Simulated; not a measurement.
**InHg3: what symmetry allows forces and stress to be**

```xyz
4
Lattice="1.8149 -2.6146 -0.0193 1.8149 2.6146 0.0193 0.0000 0.0823 11.0242" Properties=species:S:1:pos:R:3 pbc="T T T"
In    1.7524    0.0411    5.5121
Hg    0.0198    0.0000    0.0000
Hg    0.9288    1.3273    8.2193
Hg    0.9288   -1.2451    2.8049
```

Computed with DFT PBE, scalar-relativistic, plane waves, PAW.

Settings: cutoff 420 eV, Γ-centred mesh 14×14×4 on the computed 4-atom cell, Gaussian smearing of 0.10 eV; no spin polarisation.

This distorted cell has space group C2, with 2 operations.

Question: Without a calculation: in which directions can each atom feel a force?

Answer: A force must be left unchanged by every operation that keeps its atom in place, so it lies in the space that those operations leave fixed. Atoms that the group maps onto each other feel forces of one size.
```csv
atom,site symmetry,operations at the site,equivalent to atom,allowed force (Cartesian)
In1,2,2,1,"along (1.00, 0.00, 0.00)"
Hg2,2,2,2,"along (1.00, 0.00, 0.00)"
Hg3,1,1,3,any direction
Hg4,1,1,3,any direction
```

That leaves 5 independent force components of 12, tied by 1 condition that the forces sum to zero, so 4 remain. A relaxation in this cell that keeps the symmetry moves the atoms in these directions alone.

Question: And the stress tensor?

Answer: It must be invariant under the point group, which leaves 4 independent components: xz, xy vanish.

Question: Do the computed values obey this?

Answer: Yes. Forces (eV/Å):
```
In1  0.009  0.000  0.000
Hg2  0.000  0.000  0.000
Hg3 -0.005  0.009  0.216
Hg4 -0.005 -0.009 -0.216
```

Stress (GPa, compression positive, xx yy zz yz xz xy): 1.32 1.64 2.10 0.06 0.00 0.00. The program imposes the same operations on density, forces and stress, so this confirms the analysis and is no independent test of the calculation.

Spin–orbit coupling is left out, which can shift energies with elements as heavy as these.

Time and hardware: the PBE single point behind this (4 atoms in its input) took 1.9 min of wall time on one thread (processor not recorded). Launch command: `dft run input.yaml --threads 1 --pin off --max-ram 1331MiB --backend cpu --events-out ev --progress --plain --runs-dir out`. The program was a development build.
